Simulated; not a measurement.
**Tl under changes of volume**

One of the cells (28.575 Å³/atom); the others are scaled copies at fixed shape and fractional positions:

```
Tl
1.0
     3.45600    0.00000    0.00000
    -1.72800    2.99298    0.00000
     0.00000    0.00000    5.52500
Tl
2
Cartesian
  1.7280 0.9977 4.1438
  0.0000 1.9953 1.3813
```

* Program: an electronic-structure code
* Functional: r2SCAN
* Potentials or basis: all-electron LAPW, scalar-relativistic
* Cutoff: 167 eV (chosen from the basis error)
* Basis error allowed: 0.001 eV/atom
* k mesh: 9 × 9 × 5
* Occupations: fermi-dirac, width 0.05 eV
* Spin: no spin polarisation

```csv
volume (Å³/atom),energy over the lowest point (meV/atom),pressure (GPa)
26.860,48.86,5.2
27.432,32.38,4.0
28.003,?,?
28.575,10.59,2.1
29.146,4.46,1.3
29.718,1.03,0.6
30.289,0.00,0.0
```

Q: What does the run at 28.003 Å³/atom give?

A: Energy over the lowest point 19.76 meV/atom; pressure 3.0 GPa.

Worked out: A Birch-Murnaghan fit of order 3 (a polynomial in V^(-2/3)) to the other rows has its minimum at 30.27 Å³/atom with B0 = V·E''(V) = 32 GPa and B' = 5.2 at fixed shape and positions, which overstates the stiffness. It gives 19.78 meV/atom at 28.003 Å³/atom, against the run's 19.76, and -dE/dV = 3.0 GPa, against 3.0.

Energies are extrapolated to zero smearing.

Timing: 7 timed runs behind this (r2SCAN single point; inputs of 2 atoms) took 17 s of wall time each, on one thread of Arm Neoverse V1. Launch command: `dft run input.yaml --threads 1 --pin off --max-ram 3072MiB --backend cpu --events-out ev --progress --plain --runs-dir out`. The hosts were shared with other jobs. The program was a development build.
